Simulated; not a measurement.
The system is CsAuBr3.

```
Au Cs Br
1.0
    -3.87960    3.87960    5.65395
     3.87960   -3.87960    5.65395
     3.87960    3.87960   -5.65395
Au Cs Br
2 2 6
Direct
  0.50000 0.50000 0.00000
  0.00000 0.00000 0.00000
  0.25000 0.75000 0.50000
  0.75000 0.25000 0.50000
  0.28780 0.28780 0.00000
  0.71220 0.71220 0.00000
  0.77800 0.22200 0.00000
  0.77800 0.77800 0.55600
  0.22200 0.77800 0.00000
  0.22200 0.22200 0.44400
```

Base run:

| Item | Value |
| --- | --- |
| Program | unnamed code |
| Functional | PBE0 |
| Potentials or basis | built-in PAW |
| Cutoff | 420 eV |
| Density cutoff | 1680 eV |
| k mesh | 4 × 4 × 4 |
| Occupations | fixed |
| Spin | no spin polarisation |

Its results: band gap on the k mesh 2.00 eV, direct; largest force 0.252 eV/Å.

Q: The run is repeated on the same cell with these changes: functional from PBE0 to HSE06; level from pbe0 to hse06. What comes out?

A: Band gap on the k mesh 1.41 eV, direct; largest force 0.262 eV/Å.

Caveats: spin-orbit coupling is left out, which moves the levels of the heavy elements; the PAW data sets come from PBE, with cores solved anew for the run's functional, which leaves a small shift of forces and pressure; the k mesh misses the band edges, so the gap on the mesh is wider than the one along the path (some runs).

Not every run made on this cell is shown here.

Wall-clock times with 10 atoms in the input: HSE06 band structure, 2.5 min; PBE0 band structure, 2.6 min. They ran on one NVIDIA H100 GPU, with 2 threads of AMD EPYC 7R13 (Zen 3). The times give a sense of scale, and aren't a controlled comparison. The hosts were shared with other jobs. The program was a development build.
